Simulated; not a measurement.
**BN: response to strain**

BN is deformed so: zz strain of +1 %. What stress and forces result, by LAPW, PAW and all-electron datasets made for the crystal?

Computed with an electronic-structure code (DFT PBE, scalar-relativistic, unless a step's input says otherwise).

### 1 The structure to begin with

It takes space group P6_3/mmc (No. 194, hexagonal). The conventional cell has a = 2.504 Å, b = 2.504 Å, c = 6.661 Å, α = 90.00°, β = 90.00°, γ = 120.00°. Around B (site symmetry -6m2) lie 3 N at 1.45 Å. N (site symmetry -6m2) has 3 B at 1.45 Å as nearest neighbours.

As a file:

```xyz
4
Lattice="2.5040 0.0000 0.0000 -1.2520 2.1685 0.0000 0.0000 0.0000 6.6612" Properties=species:S:1:pos:R:3 pbc="T T T"
B     0.0000    1.4457    1.6653
B     1.2520    0.7228    4.9959
N     0.0000    1.4457    4.9959
N     1.2520    0.7228    1.6653
```

Atoms are numbered in the order of the input: B1, B2, N3, N4.

### 2 The deformed structure

Space group P6_3/mmc before, P6_3/mmc after.

### 3 LAPW, all electrons

Contents of input.yaml:

```yaml
crystal:
  lattice:
    - [2.5039917043, 0.0, 0.0]
    - [-1.2519958522, 2.1685204268, 0.0]
    - [0.0, 0.0, 6.727812]
  atoms:
    - { symbol: B, position: [0.3333333333, 0.6666666667, 0.25] }
    - { symbol: B, position: [0.6666666667, 0.3333333333, 0.75] }
    - { symbol: "N", position: [0.3333333333, 0.6666666667, 0.75] }
    - { symbol: "N", position: [0.6666666667, 0.3333333333, 0.25] }
kpoints:
  mp_grid: { grid: [11, 11, 4] }
  band_path:
    path:
      - [0.0, 0.0, 0.0]
      - [0.5, 0.0, 0.0]
      - [0.3333333333, 0.3333333333, 0.0]
      - [0.0, 0.0, 0.0]
      - [0.0, 0.0, 0.5]
      - [0.5, 0.0, 0.5]
      - [0.3333333333, 0.3333333333, 0.5]
      - [0.0, 0.0, 0.5]
      - [0.5, 0.0, 0.5]
    npoints: 5
scf:
  occupations: { method: fermi_dirac, width: 0.02 }
hamiltonian:
  xc: pbe
  pseudopotentials: { kind: all_electron, lapw: { basis_error: 0.001 } }
output:
  forces: true
  stress: true
  eigenvalues: true
```

Started as:

```console
$ dft run input.yaml --threads 1 --pin off --max-ram 4096MiB --backend cpu --events-out ev --progress --plain --runs-dir out
```

### 4 Frozen-core PAW

Contents of input.yaml:

```yaml
crystal:
  lattice:
    - [2.5039917043, 0.0, 0.0]
    - [-1.2519958522, 2.1685204268, 0.0]
    - [0.0, 0.0, 6.727812]
  atoms:
    - { symbol: B, position: [0.3333333333, 0.6666666667, 0.25] }
    - { symbol: B, position: [0.6666666667, 0.3333333333, 0.75] }
    - { symbol: "N", position: [0.3333333333, 0.6666666667, 0.75] }
    - { symbol: "N", position: [0.6666666667, 0.3333333333, 0.25] }
kpoints:
  mp_grid: { grid: [11, 11, 4] }
scf:
  occupations: { method: fermi_dirac, width: 0.02 }
hamiltonian:
  xc: pbe
  pseudopotentials: { kind: paw }
output:
  forces: true
  stress: true
  eigenvalues: true
  efg: { contact_densities: true }
  write_density: true
  write_potential: true
  elf: true
  volumetric_format: npy
```

### 5 All-electron PAW on datasets made for the crystal

Edit input.yaml of step 4 so:

```diff
@@ -16,3 +16,3 @@
   xc: pbe
-  pseudopotentials: { kind: paw }
+  pseudopotentials: { kind: all_electron, datasets: crystal }
 output:
@@ -22,5 +22 @@
   efg: { contact_densities: true }
-  write_density: true
-  write_potential: true
-  elf: true
-  volumetric_format: npy
```

(Steps that only read results are left out.)

Before running it: what results should come out? Wanted: pressure; largest shear or deviatoric stress.

**Answer**, as computed:

| quantity | value |
| --- | --- |
| pressure | LAPW 3.15, PAW 3.19, crystal datasets 3.15 GPa |
| largest shear or deviatoric stress (LAPW) | 0.61 GPa |

What this shows: The largest part of the stress beyond the pressure is 0.61 GPa in size, in the zz component; the atoms are carried along and not relaxed. No run of the undeformed cell stands beside it, so the pressure holds what the given cell had before the change. PAW: stress within 0.06 GPa of LAPW. Crystal datasets: stress within 0.01 GPa of LAPW.

**Sources of the measured values.**

Q: Is the gap direct or indirect, and at what energy does it appear?

A: In bulk crystals it is indirect. Photoluminescence at 8 K from crystals grown at high pressure and temperature shows phonon-assisted lines at 5.76, 5.79, 5.86 and 5.89 eV, which the authors take as proof of an indirect gap [3]. Reflectance of a bulk crystal at 10 K has a maximum at 6.1 eV, assigned to direct excitons [6]. A film laid down on sapphire by pulsed laser deposition absorbs most strongly near 214 nm at room temperature, and a Tauc plot was read as a direct gap of about 5.95 eV [8]. That reading is doubtful as a band gap, since the Tauc construction assumes band-to-band absorption without excitonic effects and the edge here is strongly excitonic. An exciton lies below the quasiparticle gap of its own kind, direct or indirect, by its binding energy, some tenths of an eV, and the phonon-assisted lines lie lower still by the energy of the emitted phonon.

Q: How wide are the valence bands?

A: Angle-resolved photoemission at 25 K, on a bulk-like flake exfoliated onto Nb-doped TiO₂, gives 6.8 eV for the π band and 19.4 eV for the π and σ bands together [5].

Q: What are the zone-centre phonon frequencies?

A: The high-frequency in-plane E₂g Raman mode lies at 1366.6 ± 0.2 cm⁻¹ as a mean over six bulk crystals [1], and at 1365.46 ± 0.04 cm⁻¹ in a floating-zone crystal of natural isotopic composition at 295 K [2]. The difference of 1.1 cm⁻¹ exceeds both stated errors and may come from spectrometer calibration. The interlayer shear mode of the same floating-zone crystal is at 51.78 ± 0.09 cm⁻¹ [2]. The infrared-active in-plane E₁u TO mode, fitted to room-temperature reflectance of three epitaxial films on sapphire between 8 and 60 nm thick, falls between 1367.15 and 1368.66 cm⁻¹ [7]; strain may contribute to this spread.

Q: How strongly do the layers bind?

A: Force microscopy on small mesas in ambient air at room temperature gives a cohesion energy of 0.326 ± 0.026 J/m² when the layers are pulled apart and 0.372 ± 0.015 J/m² when they are sheared [4]. The authors suggest that a little friction raises the shear result [4]. The first value is therefore the better one to set beside a calculated interlayer binding energy.

Q: What does pressure do?

A: Earlier work quoted in [3] found that the absorption edge moves down by 36 ± 1 meV/GPa up to 2.3 GPa. Other earlier measurements, also quoted there, show the high- and low-frequency E₂g modes rising by about 4 and 5 cm⁻¹/GPa between 0 and 11 GPa, and place the change to wurtzite BN near 13 GPa [3]. That pressure probably marks a kinetic onset on compression, so it is not a test of the enthalpy crossing between the two phases.

Sources

[1] "Raman Signature and Phonon Dispersion of Atomically Thin Boron Nitride" (2020, arXiv:2008.01656)
[2] "Growth of hexagonal BN crystals by traveling-solvent floating zone" (2024, arXiv:2412.17195)
[3] "Spontaneous emission of color centers at 4eV in hexagonal boron nitride under hydrostatic pressure" (2019, arXiv:1905.07985)
[4] "Direct measurements of interfacial adhesion in 2D materials and van der Waals heterostructures in ambient air" (2020, doi:10.1038/s41467-020-19411-7)
[5] "Electronic Structure of Exfoliated and Epitaxial Hexagonal Boron Nitride" (2018, arXiv:1807.11252)
[6] "Direct band-gap crossover in epitaxial monolayer boron nitride" (2019, doi:10.1038/s41467-019-10610-5)
[7] "Temperature induced giant shift of phonon energy in epitaxial boron nitride layers" (2022, arXiv:2204.12905)
[8] "Unidirectional domain growth of hexagonal boron nitride thin films" (2022, arXiv:2208.09469)

Cost: 3 timed runs behind this (inputs of 4 atoms) took 1.9 to 15 s of wall time each, on one thread of Intel Xeon Platinum 8488C (Sapphire Rapids). The hosts were shared, and the program was a development build.
